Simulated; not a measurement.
# Energy ranking of Al₃Cu₂ structures

These are results of DFT PBE, scalar-relativistic, plane waves, PAW, not measurements. Settings: cutoff 420 eV, Γ-centred meshes no coarser than 0.19 Å⁻¹ for metals and 0.3 Å⁻¹ for insulators (2π included), Gaussian smearing.

These are static lattice energies at zero pressure. Larger cells and other orderings weren't all tried, so the list isn't exhaustive. For metals, differences of a few meV/atom aren't resolved. No run is spin-polarised.

```
#               started from      space group  atoms  V (Å³/atom)  ΔE (meV/atom)  gap on mesh (eV)
1              database cell  P-3m1 (No. 164)      5         15.0              0              0.00
2  tetradymite type, changed   R-3m (No. 166)      5         14.4             61              0.00
```

The lowest structure: Space group P-3m1 (No. 164), trigonal, a = 4.143 Å, c = 5.040 Å. Around Al on Wyckoff site a (1 atom of the primitive cell) lie 6 Cu at 2.52 Å and 6 Al at 2.98 Å; Al on Wyckoff site d (2 atoms of the primitive cell) is coordinated by 5 Cu at 2.46–2.58 Å and 6 Al at 2.82–2.98 Å; Cu has 8 Al at 2.46–2.58 Å and 3 Cu at 2.88 Å. Its energy against the elements is -0.16 eV/atom. The zero of energy is the lowest elemental structures computed at the same level; no fitted shifts are applied.

```cif
data_structure
_symmetry_space_group_name_H-M 'P-3m1'
_symmetry_Int_Tables_number 164
_cell_length_a 4.1427
_cell_length_b 4.1427
_cell_length_c 5.0403
_cell_angle_alpha 90.000
_cell_angle_beta 90.000
_cell_angle_gamma 120.000
_cell_volume 74.91
loop_
_atom_site_label
_atom_site_type_symbol
_atom_site_symmetry_multiplicity
_atom_site_Wyckoff_symbol
_atom_site_fract_x
_atom_site_fract_y
_atom_site_fract_z
_atom_site_occupancy
Al1 Al 1 a 0.00000 0.00000 0.00000 1
Al2 Al 2 d 0.33333 0.66667 0.35119 1
Cu1 Cu 2 d 0.33333 0.66667 0.84018 1
```

The second: Space group R-3m (No. 166), trigonal, a = 2.834 Å, c = 31.000 Å. Al on Wyckoff site a (1 atom of the primitive cell) is coordinated by 6 Cu at 2.60 Å and 6 Al at 2.83 Å; around Al on Wyckoff site c (2 atoms of the primitive cell) lie 3 Cu at 2.58 Å and 9 Al at 2.82–2.83 Å; around Cu lie 6 Al at 2.58–2.60 Å and 6 Cu at 2.83 Å.

At what pressure would number 2, the only denser structure, take over if both were incompressible?

ΔE/ΔV is 61 meV/atom over 14.98 − 14.37 Å³/atom, about 16 GPa. This crude estimate ignores compression.

Time and hardware: 7 of the runs behind this needed 1.9 s to 4.5 min of wall time each (median 34 s), on 1 to 2 threads of various AMD EPYC, Arm Neoverse and Intel Xeon processors (where recorded). Launch command of the longest: `dft run input.yaml --threads 1 --pin off --max-ram 2560MiB --backend cpu --events-out ev --progress --plain --runs-dir out`. Some hosts were shared with other jobs. The program was a development build.
